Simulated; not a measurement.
## TiSeS under changes of volume

One of the cells (21.715 Å³/atom); the others are scaled copies at fixed shape and fractional positions:

```
Se Ti S
1.0
     3.48827    0.00000    0.00000
    -1.74413    3.02093    0.00000
     0.00000    0.00000    6.18189
Se Ti S
1 1 1
Direct
  0.66667 0.33333 0.24321
  0.33333 0.66667 0.98598
  0.00000 0.00000 0.77081
```

The cell comes from a database or a generator and needn't be the stable form of this composition.

```yaml
Program: an electronic-structure code
Functional: r2SCAN
Potentials_or_basis: all-electron LAPW, scalar-relativistic
Cutoff: 245 eV (chosen from the basis error)
Basis_error_allowed: 0.002 eV/atom
k_mesh: 9 × 9 × 5
Occupations: fermi-dirac, width 0.05 eV
Spin: no spin polarisation
```

| volume (Å³/atom) | energy over the lowest point (meV/atom) | pressure (GPa) | largest force (eV/Å) |
| --- | --- | --- | --- |
| 20.412 | 23.47 | 6.2 | 0.785 |
| 20.846 | 10.01 | 3.9 | 0.513 |
| 21.280 | 2.38 | 1.8 | 0.258 |
| 21.715 | 0.00 | 0.0 | 0.020 |
| 22.149 | 2.37 | -1.7 | 0.218 |
| 22.583 | ? | ? | ? |
| 23.017 | 19.61 | -4.6 | 0.609 |

What does the run at 22.583 Å³/atom give?

Energy over the lowest point 9.04 meV/atom; pressure -3.2 GPa; largest force 0.420 eV/Å.

Worked out: A Birch-Murnaghan fit of order 3 (a polynomial in V^(-2/3)) to the other rows has its minimum at 21.71 Å³/atom with B0 = V·E''(V) = 88 GPa and B' = 4.0 at fixed shape and positions, which overstates the stiffness. It gives 9.05 meV/atom at 22.583 Å³/atom, against the run's 9.04, and -dE/dV = -3.2 GPa, against -3.2.

Energies are extrapolated to zero smearing.

Cost: 7 timed runs behind this (r2SCAN single point; inputs of 3 atoms) needed 19 to 20 s of wall time each (median 19 s), on 2 threads of Arm Neoverse V2. Launch command: `dft run input.yaml --threads 2 --pin off --max-ram 8192MiB --backend cpu --events-out ev --progress --plain --runs-dir out`. The hosts were shared, so the times are rough. The program was a development build.
